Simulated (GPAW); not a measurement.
Runs of GPAW 26.7.0 on ZnS (Wurtzite-2H). The structure is hexagonal, space group P6_3mc (No. 186). The conventional cell has a = 3.811 Å, b = 3.811 Å, c = 6.234 Å, α = 90.00°, β = 90.00°, γ = 120.00°. Zn (site symmetry 3m) is surrounded by 4 S at 2.31 to 2.40 Å. S (site symmetry 3m) is surrounded by 4 Zn at 2.31 to 2.40 Å. 

```csv
task,level,potentials or basis,cell,smearing,optimizer,fmax,max steps,convergence,gap on the mesh (eV),pressure (GPa),relaxed volume (Å³/atom),largest force (eV/Å)
single point,PBE,"GPAW PAW data sets (gpaw-data 1.2.1), pw",as given,gaussian 0.016 eV,-,-,-,-,2.24,2.4,-,0.33
relaxation of cell and atoms,revPBE,"the program's PAW data sets (release 1.2.1) made for this functional, pw",relaxed,fermi-dirac 0.05 eV,FIRE,0.02 eV/Å,100,density=1e-05 forces=0.0001,2.08,0.0,20.78,0.02
single point,PBE,"GPAW PAW data sets (gpaw-data 1.2.1), pw",as given,gaussian 0.018 eV,-,-,-,-,2.24,2.4,-,0.33
relaxation of cell and atoms,revPBE+D4,"the program's PAW data sets (release 1.2.1) made for this functional, pw",relaxed,fermi-dirac 0.05 eV,LBFGS,0.02 eV/Å,100,density=1e-05 forces=0.0001,2.39,0.0,(a),-
single point,PBE,"GPAW PAW data sets (gpaw-data 1.2.1), pw",as given,gaussian 0.013 eV,-,-,-,-,2.24,2.4,-,0.33
single point,PBE,"GPAW PAW data sets (gpaw-data 1.2.1), pw",as given,gaussian 0.015 eV,-,-,-,-,2.24,2.4,-,0.33
single point,PBE,"GPAW PAW data sets (gpaw-data 1.2.1), pw",as given,gaussian 0.012 eV,-,-,-,-,2.24,2.4,-,0.33
single point,PBE,"GPAW PAW data sets (gpaw-data 1.2.1), pw",as given,gaussian 0.017 eV,-,-,-,-,2.24,2.4,-,0.33
```

Alike in all rows: no spin polarisation; k mesh 8 × 8 × 5; cutoff (eV) 600.

Problem. Fill in the values left out.

Solution. (a) 19.30.

Caveats: the real-space grid changes only in steps as the cell moves (some runs).

Wall times with 4 atoms in the input: PBE single point (6 runs), 52 to 57 s each; revPBE+D4 cell relaxation, 13 min; revPBE cell relaxation, 20 min. They ran on one thread of Arm Neoverse V2. Each time covers all that its run computed. The hosts were shared, so the times are rough.
